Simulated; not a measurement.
MgPd, one cell by several methods

```
Mg Pd
1.0
     3.15538    0.00000    0.00000
     0.00000    3.15538    0.00000
     0.00000    0.00000    3.15538
Mg Pd
1 1
Cartesian
  0.0000 0.0000 0.0000
  1.5777 1.5777 1.5777
```

Atom numbers follow the list: Mg1, Pd2.

The cell is the one relaxed in the Materials Project (mp-506), not relaxed further here; entries there can be hypothetical.

Spin polarisation is left out, and whether a magnetic state lies lower isn't shown here.

Methods: DFT, PBEsol, PAW with the program's default frozen-core files, scalar-relativistic; DFT, PBEsol, all-electron PAW with datasets made for the crystal, scalar-relativistic; DFT, PBEsol, all-electron LAPW, scalar-relativistic.

For PAW: a Γ-centred 13×13×13 k mesh, Fermi–Dirac smearing of 0.08 eV, cutoff 420 eV, no spin polarisation; the PAW files were made with PBE, and the program remakes their frozen cores for this functional. The crystal-made all-electron datasets (AE datasets) take a cutoff of 260 eV at this cell. LAPW targets a basis error of 0.25 meV/atom. The runs share mesh, smearing and spin set-up. Plane-wave (PAW) pressures include the program's estimate of the Pulay term.

Stress and pressure are positive in compression.

Levels count from the Fermi level.

| quantity | PAW | AE datasets | LAPW |
| --- | --- | --- | --- |
| pressure (GPa) | -1.11 | -1.14 | -1.14 |
| highest filled level at Γ (eV) | -2.086 | -2.086 | -2.086 |
| lowest empty level at Γ (eV) | 7.004 | 7.003 | 7.003 |
| highest filled level at M (eV) | -0.307 | -0.307 | -0.307 |
| lowest empty level at M (eV) | 2.609 | 2.609 | 2.609 |
| highest filled level at R (eV) | -1.334 | -1.333 | -1.333 |
| lowest empty level at R (eV) | 3.372 | 3.369 | 3.370 |

PAW's pressure differs from the LAPW value by +0.03 GPa.

Time and hardware: 3 timed runs behind this (inputs of 2 atoms) took 8.7 to 22 s of wall time each, on one thread of Intel Xeon 6975P-C (Granite Rapids). Launch command: `dft run input.yaml --threads 1 --pin off --max-ram 2048MiB --backend cpu --events-out ev --progress --plain --runs-dir out`. The hosts were shared, so the times are rough. The program was a development build.
